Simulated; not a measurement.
Relaxed sheet of HfS₃, cell area A = 18.155 Å²:

```
CELL_PARAMETERS angstrom
3.58126 0.00000 0.00000
0.00000 5.06957 0.00000
0.00000 0.00000 37.79791
ATOMIC_POSITIONS crystal
S 0.25000 0.63037 0.42228
S 0.25000 0.21636 0.42228
Hf 0.75000 0.42337 0.46345
S 0.75000 0.92337 0.48728
S 0.25000 0.42338 0.51272
Hf 0.25000 0.92338 0.53655
S 0.75000 0.13039 0.57772
S 0.75000 0.71638 0.57772
```

The calculation used DFT PBE+D3(BJ), scalar-relativistic, plane waves, PAW. Cutoff 420 eV; k points 8×6×1 on the computed 8-atom cell (Γ-centred); Gaussian smearing, width 0.02 eV; no spin polarisation. The sheet is isolated along c (Coulomb cut-off).

Under strain along x with y held, atoms relaxed, stress positive in compression; ΔE is the free energy at this smearing, of which the stress is the derivative:

| strain (%) | σxx (N/m) | σyy (N/m) | ΔE (meV/cell) | thickness (Å) |
| --- | --- | --- | --- | --- |
| -2 | 2.905 | 0.291 | 32.26 | 5.924 |
| +2 | -2.580 | -0.303 | 29.81 | 5.827 |

Problem. Which in-plane elastic constants follow from the stresses?

Solution. Central differences over Δε = 0.04 give C11 = 137.1 N/m from the stress along the strain and C12 = 14.8 N/m from the stress across it.

Problem. Do the energies agree?

Solution. The second difference [ΔE(−ε) + ΔE(+ε)]/(A·ε²) = (32.26 + 29.81) meV/(18.155 Å² × 0.0004) × 16.02 N/m per eV/Å² = 136.9 N/m should equal C11 = 137.1 N/m; they differ by 0.1 %, so the two routes agree. The stress in compression and in tension differ in size because of the third-order constants.

Problem. The unstrained thickness between the outer atoms is 5.876 Å. How does it respond?

Solution. d ln t/dε = (5.827 − 5.924)/(5.876 × 0.04) = -0.41: the sheet thins as it is stretched, as its bonds turn towards the plane.

Problem. The gap on the k mesh is 0.858 eV at −2 %, 1.065 eV unstrained and 1.241 eV at +2 %. What is its slope?

Solution. On the stretched side 88 meV a percent, on the compressed side 103 meV a percent.

The sheet resists strain along x strongly but passes little of it on to y: C12 is only 14.8 N/m against a C11 of 137.1 N/m, so with y held the stress across the strain is about a ninth of that along it. How far a ribbon free at its sides would narrow when pulled depends on C12/C22, and C22 was not computed. The structure suggests why the sheet responds this way. The strain runs along the Hf–S chains and loads their polar covalent bonds directly, whereas the disulfide pairs lie across it, and the sulfur layers can relax out of plane instead.

The gap widens from compression to tension. In this formally d⁰ compound the valence edge is mainly S 3p, with S–S antibonding character, and the conduction edge mainly Hf 5d. Stretching weakens the overlap along the chains and probably narrows both bands, drawing their edges apart; overlap grows faster as atoms approach, which fits the steeper slope in compression. The gaps themselves lie well below the known optical gap of HfS₃, as expected of a semilocal functional, which lacks the derivative discontinuity. Without a strain along y, the in-plane anisotropy of the stiffness remains open.

Wall times with 8 atoms in the input, where recorded: PBE+D3(BJ) relaxation (3 runs), 2.1 to 2.7 min each; PBE+D3(BJ) cell relaxation (2 runs), 2.4 to 3 min each. They ran on 2 threads of Intel Xeon Platinum 8375C (Ice Lake) or Intel Xeon Platinum 8488C (Sapphire Rapids). Launch command of the longest: `dft run input.yaml --threads 2 --pin off --max-ram 5120MiB --backend cpu --events-out ev --progress --plain --runs-dir out`. This isn't a like-for-like benchmark. The hosts were shared with other jobs. The program was a development build.
